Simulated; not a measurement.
Band structure of LiAg

```yaml
crystal:
  lattice:
    - [3.16800, 0.00000, 0.00000]
    - [0.00000, 3.16800, 0.00000]
    - [0.00000, 0.00000, 3.16800]
  atoms:
    - { symbol: Li, position: [0.00000, 0.00000, 0.00000] }
    - { symbol: Ag, position: [0.50000, 0.50000, 0.50000] }
```

Atoms are numbered in the order listed.

The cell is COD entry 9008815, as deposited and not checked against the literature; nothing was relaxed.

Level of theory: DFT, PBE, all-electron LAPW, scalar-relativistic.

Numerical set-up: a Γ-centred 13×13×13 k mesh, Fermi–Dirac smearing of 0.05 eV, basis error target 0.5 meV/atom, no spin polarisation.

Points in fractions of the reciprocal vectors of this cell: Γ (0, 0, 0), X (0, 0.5, 0), M (0.5, 0.5, 0), R (0.5, 0.5, 0.5). The path joins them by straight lines in the order Γ–X–M–Γ–R–X–R–M; legs that retrace an earlier one aren't tabulated. Energies are in eV from the Fermi level.

(1) Is there a gap?

(2) List the levels between -14 and 6 eV at the symmetry points.

Answers

(1) none: bands cross the Fermi level, a metal.

(2) 
Γ: -6.11, -5.33 (×2), -3.94 (×3)
X: -5.41, -5.15, -4.46 (×2), -3.89, -1.67, -1.37
M: -5.36, -4.96, -4.34 (×2), -3.47, 0.10 (×2), 2.37
R: -5.33 (×3), -3.45 (×2), 4.33 (×3)

Timing: the run behind this (2 atoms in its input) needed 15 s on one thread (processor not recorded). The program was a development build.
